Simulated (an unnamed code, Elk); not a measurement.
## EuP: Kohn–Sham core eigenvalues

```
Eu P
1.0
     0.00000    2.95807    2.95807
     2.95807    0.00000    2.95807
     2.95807    2.95807    0.00000
Eu P
1 1
Direct
  0.00000 0.00000 0.00000
  0.50000 0.50000 0.50000
```

Atom numbers follow the list: Eu1, P2.

The conventional cell has a = 5.916 Å, b = 5.916 Å, c = 5.916 Å, α = 90.00°, β = 90.00°, γ = 90.00°. Eu (atom 1) is surrounded by 6 P at 2.96 Å. P (atom 2) is surrounded by 6 Eu at 2.96 Å.

The cell is the one relaxed in the Materials Project (mp-20300), not relaxed further here; entries there can be hypothetical.

Where the f shell is localised, expect the real compound to differ from this run without U.

Runs of this kind can end on a higher state of the open shell or of the magnetic order, so this needn't be the ground state of the method.

Level of theory: Elk 11.2.3 with local patches, DFT, PBE, all-electron APW+lo, Dirac cores, scalar-relativistic bands.

Numerical set-up: a Γ-centred 10×10×10 k mesh, Fermi–Dirac smearing of 0.0544 eV, R·Kmax = 8 on the mean sphere radius, lmax = 10, spin-polarised from start moments Eu1 up, ending with a cell moment of 6.28 μB; Elk's stock basis has no local orbital for empty d or f shells, so empty levels can lie too high; the unnamed code's LAPW agrees with Elk's plain run of this crystal in finding no gap and within 0.2 μB a magnetic atom in the moment (where the two part, Elk's levels and gaps are left out).

Levels are Kohn–Sham eigenvalues in eV below the Fermi level. Cores are solved by the Dirac equation on point nuclei, without Breit or QED terms; the bands are scalar-relativistic. These are initial-state values: measured binding energies are usually larger (except deep s levels of the heaviest atoms), while splittings and shifts carry over better.

Eu1 (sphere radius 2.80 bohr, 61.06 e inside): 1s 48318.1, 2s 7927.2, 2p1/2 7519.7, 2p3/2 6871.6, 3s 1741.57, 3p1/2 1565.73, 3p3/2 1433.63, 3d3/2 1129.61, 3d5/2 1100.87, 4s 342.48, 4p1/2 274.55, 4p3/2 245.34, 4d3/2 133.54, 4d5/2 128.29
P2 (sphere radius 2.20 bohr, 13.31 e inside): 1s 2076.4, 2s 166.60, 2p1/2 117.69, 2p3/2 116.78

Task: What are the spin–orbit splittings of the core shells of Eu1?

Result: 2p 648.1 eV, 3p 132.1 eV, 3d 28.7 eV, 4p 29.2 eV, 4d 5.2 eV.

Wall-clock times with 2 atoms in the input: unnamed code, 66 s on one thread (processor not recorded). The unnamed code was a development build.
